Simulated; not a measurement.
**AgBiS₂: frozen-core PAW against all-electron methods**

```
Ag Bi S
1.0
     2.02487    1.16906    6.36969
    -2.02487    1.16906    6.36969
     0.00000   -2.33812    6.36969
Ag Bi S
1 1 2
Direct
  0.50000 0.50000 0.50000
  0.00000 0.00000 0.00000
  0.24741 0.24741 0.24741
  0.75259 0.75259 0.75259
```

Atoms are numbered in the order listed.

Structure from Materials Project entry mp-29678 (possibly hypothetical), not relaxed further.

No spin–orbit coupling, which matters for the heavy atoms here.

Levels of theory: DFT, PBEsol, PAW with the program's default frozen-core files, scalar-relativistic; DFT, PBEsol, all-electron PAW with datasets made for the crystal, scalar-relativistic; DFT, PBEsol, all-electron LAPW, scalar-relativistic.

For PAW: a Γ-centred 8×8×8 k mesh, Fermi–Dirac smearing of 0.03 eV, cutoff 420 eV, no spin polarisation; the PAW files were made with PBE, and the program remakes their frozen cores for this functional. The crystal-made all-electron datasets (AE datasets) take a cutoff of 260 eV at this cell. LAPW targets a basis error of 0.5 meV/atom. The runs share mesh, smearing and spin set-up. Plane-wave (PAW) pressures include the program's estimate of the Pulay term.

Stress and pressure are positive in compression.

Spin–orbit coupling is left out, which moves gradients at and beside heavy atoms by some per cent and at worst by a factor of two.

Levels count from the top of the valence band.

```json
{"quantity": "pressure (GPa)", "PAW": "-3.80", "AE datasets": "-3.78", "LAPW": "-3.78"}
{"quantity": "stress xx (GPa)", "PAW": "-3.82", "AE datasets": "-3.80", "LAPW": "-3.81"}
{"quantity": "stress zz (GPa)", "PAW": "-3.75", "AE datasets": "-3.74", "LAPW": "-3.74"}
{"quantity": "force on S3, z (eV/Å)", "PAW": "-0.098", "AE datasets": "-0.100", "LAPW": "-0.100"}
{"quantity": "band gap (eV)", "PAW": "0.402", "AE datasets": "0.404", "LAPW": "0.403"}
{"quantity": "highest filled level at S2 (eV)", "PAW": "-0.596", "AE datasets": "-0.595", "LAPW": "-0.596"}
{"quantity": "lowest empty level at S2 (eV)", "PAW": "1.756", "AE datasets": "1.758", "LAPW": "1.757"}
{"quantity": "highest filled level at H0 (eV)", "PAW": "-0.660", "AE datasets": "-0.659", "LAPW": "-0.660"}
{"quantity": "lowest empty level at H0 (eV)", "PAW": "1.335", "AE datasets": "1.337", "LAPW": "1.335"}
{"quantity": "highest filled level at F (eV)", "PAW": "-0.512", "AE datasets": "-0.512", "LAPW": "-0.513"}
{"quantity": "lowest empty level at F (eV)", "PAW": "1.063", "AE datasets": "1.066", "LAPW": "1.064"}
{"quantity": "field gradient Vzz at Ag1 (10²¹ V/m²)", "PAW": "0.72", "AE datasets": "0.72", "LAPW": "–"}
{"quantity": "field gradient Vzz at Bi2 (10²¹ V/m²)", "PAW": "2.62", "AE datasets": "2.66", "LAPW": "–"}
{"quantity": "field gradient Vzz at S3 (10²¹ V/m²)", "PAW": "-0.27", "AE datasets": "-0.26", "LAPW": "–"}
```

PAW's pressure differs from the LAPW value by -0.02 GPa.

Run times: 3 timed runs behind this (inputs of 4 atoms) took 41 s to 2.7 min of wall time each, on one thread of Arm Neoverse V1. Launch command: `dft run input.yaml --threads 1 --pin off --max-ram 4096MiB --backend cpu --events-out ev --progress --plain --runs-dir out`. The hosts were shared, so the times are rough. The program was a development build.
